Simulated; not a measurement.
Input for the program (plane-wave DFT, PAW):

```yaml
crystal:
  lattice:
    - [2.3650039487, 1.3654356664, 3.9664394933]
    - [-2.3650039487, 1.3654356664, 3.9664394933]
    - [0.0, -2.7308713328, 3.9664394933]
  atoms:
    - { symbol: Li, position: [0.5, 0.5, 0.5] }
    - { symbol: P, position: [0.0, 0.0, 0.0] }
    - { symbol: F, position: [0.6459284658, 0.9245156671, 0.2123950808] }
    - { symbol: F, position: [0.9245156671, 0.2123950808, 0.6459284658] }
    - { symbol: F, position: [0.2123950808, 0.6459284658, 0.9245156671] }
    - { symbol: F, position: [0.0754843329, 0.7876049192, 0.3540715342] }
    - { symbol: F, position: [0.7876049192, 0.3540715342, 0.0754843329] }
    - { symbol: F, position: [0.3540715342, 0.0754843329, 0.7876049192] }
basis:
  ecutwfc: 420
kpoints:
  mp_grid: { grid: [6, 6, 6] }
hamiltonian:
  xc: pbe
scf:
  occupations: { method: gaussian, width: 0.02 }
output:
  forces: true
  stress: true
  eigenvalues: true
  populations: true
```

Command:
```bash
dft run input.yaml --threads 1 --pin off --max-ram 2560MiB --backend cpu --events-out ev --progress --plain --runs-dir out
```

The calculation used an electronic-structure code, DFT PBE, scalar-relativistic, plane waves, PAW.

From the run's log, abridged:

```
Pseudopotentials: kind: paw
Pseudopotential: Li, paw, valence charge 3, recommended cutoff 420 eV (normal)
Pseudopotential: P, paw, valence charge 5, recommended cutoff 420 eV (normal)
Pseudopotential: F, paw, valence charge 7, recommended cutoff 420 eV (normal)
Functional definition: PBE
Crystal: 8 atoms, lattice volume = 76.852 Å³
Basis set: ecut = 420 eV, 1471 PW (Γ), exchange–correlation on 72×72×72 points (8 copies of the dense FFT grid, shifted against one another)
Bands: 33, of which v1, the nominal top of the filled ones, is band 25 counted from 1 (24 counted from 0)
Symmetry: 6 space group operations
Space group: R-3 (ITA 148), of the structure as read, at distance tolerance 4.3e-5 Å
k-points: 40 of 216
Initial density: superposition of atomic densities (neutral atoms: chi_scale 0, normalization atom), corrected by the library's trained network
Initial wavefunctions: pseudopotential atomic-orbital guess
Functional: x = pbe(κ = 0.804, μ = 0.21951497), c = pbe(β = 0.06672455)
SCF iter   1: F=—  HF=-5814.956105 eV  |F-HF|=—  |Δ(HF+E_count)|=         —  Δρ=3.04e-3  dr2=2.11e-3  ethr=1.77e-3  ⟨swp⟩=7.5  Hψ=7333  notcnv=0  defer=1
SCF iter   2: F=—  HF=-5814.957889 eV  |F-HF|=—  |Δ(HF+E_count)|=   1.78e-3  Δρ=1.29e-3  dr2=3.62e-4  ethr=4.23e-6  ⟨swp⟩=3.1  Hψ=3031  notcnv=0  defer=106
SCF iter   3: F=—  HF=-5814.958444 eV  |F-HF|=—  |Δ(HF+E_count)|=   5.56e-4  Δρ=4.61e-4  dr2=4.81e-5  ethr=7.23e-7  ⟨swp⟩=2.9  Hψ=2468  notcnv=0  defer=106
SCF iter   4: F=—  HF=-5814.958535 eV  |F-HF|=—  |Δ(HF+E_count)|=   9.04e-5  Δρ=1.33e-4  dr2=4.69e-6  ethr=9.61e-8  ⟨swp⟩=2.0  Hψ=1898  notcnv=0  defer=106
SCF iter   5: F=—  HF=-5814.958540 eV  |F-HF|=—  |Δ(HF+E_count)|=   5.64e-6  Δρ=3.23e-5  dr2=2.56e-7  ethr=9.37e-9  ⟨swp⟩=2.0  Hψ=2201  notcnv=0  defer=106
SCF iter   6: F=-5814.958541 eV  HF=-5814.958541 eV  |F-HF|=2.91e-9  |Δ(HF+E_count)|=   4.25e-7  Δρ=6.26e-6  dr2=1.06e-8  ethr=2.00e-10  ⟨swp⟩=11.4  Hψ=6579  notcnv=0
SCF 1 converged in 6 iterations: F = -5814.958541 eV  dr2 = 1.06e-8
SCF converged after 6 iterations
Free energy (F): -5814.958541 eV
Harris-Foulkes:  -5814.958541 eV  (|F-HF|=2.91e-9)
Internal energy: -5814.958541 eV  (E = F + TS)
E sigma→0 (E₀):  -5814.958541 eV
Fermi energy:    5.909109 eV
--- Per-component energies (eV) ---
  E_band       = -367.396607
  E_kinetic    = 1357.352923
  E_local      = -3852.912305  (includes V_loc(G=0)·N_el)
  E_nonlocal   = 436.626570
  E_hartree    = 1403.141296
  E_xc         = -555.534285
  E_vxc        = -694.672919  (∫ρ·V_xc dr)
  E_paw        = -1796.105342  (= ΣΔE_a)
  E_vpaw       = -420.086059  (= ΣTr[D̂ρ^β])
  E_aug_tail   = 0.012676  (compensation charges beyond the density's cutoff)
  E_ewald      = -2807.540074
  E_smearing   =  0.000000  (= −TS)
--- Forces (eV/Å), atoms counted from 1 ---
  atom   1  Li     0.00000000     0.00000000     0.00000000
  atom   2  P      0.00000000     0.00000000     0.00000000
  atom   3  F     -0.18387790    -0.65501205    -1.65285734
  atom   4  F     -0.47531812     0.48674896    -1.65285734
  atom   5  F      0.65919602     0.16826309    -1.65285734
  atom   6  F      0.47531812    -0.48674896     1.65285734
  atom   7  F     -0.65919602    -0.16826309     1.65285734
  atom   8  F      0.18387790     0.65501205     1.65285734
--- Stress (GPa, compression-positive) ---
       10.284469      -0.000002       0.000000
        0.000002      10.284469       0.000000
        0.000000       0.000000      25.066094
  P = ⅓ Tr σ = 15.2117 GPa (152.117 kbar)
--- Band table (eV; the first three rows and the last of 40) ---
  k-point 0: bands = ["-39.7416", "-22.6201", "-20.2319", "-20.2319", "-19.8118", "-19.2518", "-19.2518", "-7.1816", "-4.3388", "-4.3388", "-3.8297", "-2.3896", "-2.2850", "-2.2850", "-1.2567", "-1.2567", "-0.5207", "0.6011", "0.6011", "0.8513", "0.8513", "0.9384", "1.1847", "1.3180", "1.3180", "10.2546", "14.3718", "14.7658", "15.7350", "15.7350", "17.6788", "17.8276", "19.1440"]
  k-point 1: bands = ["-39.7415", "-22.5799", "-20.2928", "-20.2405", "-19.8208", "-19.2596", "-19.2327", "-7.1065", "-4.3266", "-4.2669", "-3.8634", "-2.3363", "-2.2736", "-2.1155", "-1.3584", "-1.3111", "-0.3515", "0.3283", "0.4970", "0.6500", "0.8079", "1.0624", "1.0692", "1.3423", "1.4331", "10.6011", "14.3772", "14.6517", "15.6648", "16.2183", "17.3183", "17.5155", "18.7180"]
  k-point 2: bands = ["-39.7415", "-22.4930", "-20.4225", "-20.2578", "-19.8324", "-19.2765", "-19.1980", "-6.9507", "-4.3151", "-4.1174", "-3.8364", "-2.4664", "-2.1430", "-1.7592", "-1.4994", "-1.2718", "-0.3215", "-0.0161", "0.1728", "0.4019", "0.7800", "1.0183", "1.2203", "1.3454", "1.4714", "11.3090", "14.1136", "15.1024", "15.4725", "16.4536", "16.8012", "17.1192", "18.3339"]
  k-point 39: bands = ["-39.7414", "-22.4631", "-20.2697", "-20.2697", "-20.0814", "-19.2175", "-19.2175", "-6.8339", "-4.0625", "-4.0625", "-3.7578", "-2.2933", "-2.2933", "-1.7662", "-1.1933", "-1.1933", "-0.5628", "-0.2673", "0.3095", "0.3095", "0.5952", "0.5952", "1.0423", "1.3453", "1.3453", "11.5805", "13.5700", "15.0424", "17.2680", "17.2680", "17.2885", "17.2885", "17.8704"]
--- Löwdin populations: 8 sites ---
  site symbol q [e]
     0     Li      2.2518
     1      P      2.5385
     2      F      7.4559
     3      F      7.4559
     4      F      7.4559
     5      F      7.4559
     6      F      7.4559
     7      F      7.4559
  spilling = 0.009489 (of n_electrons = 50.000000)
```

The calculation finished and met its thresholds.

Time: 8.6 s on 1 thread of Intel(R) Xeon(R) Processor @ 2.70GHz, on a shared host, peak memory 0.41 GiB.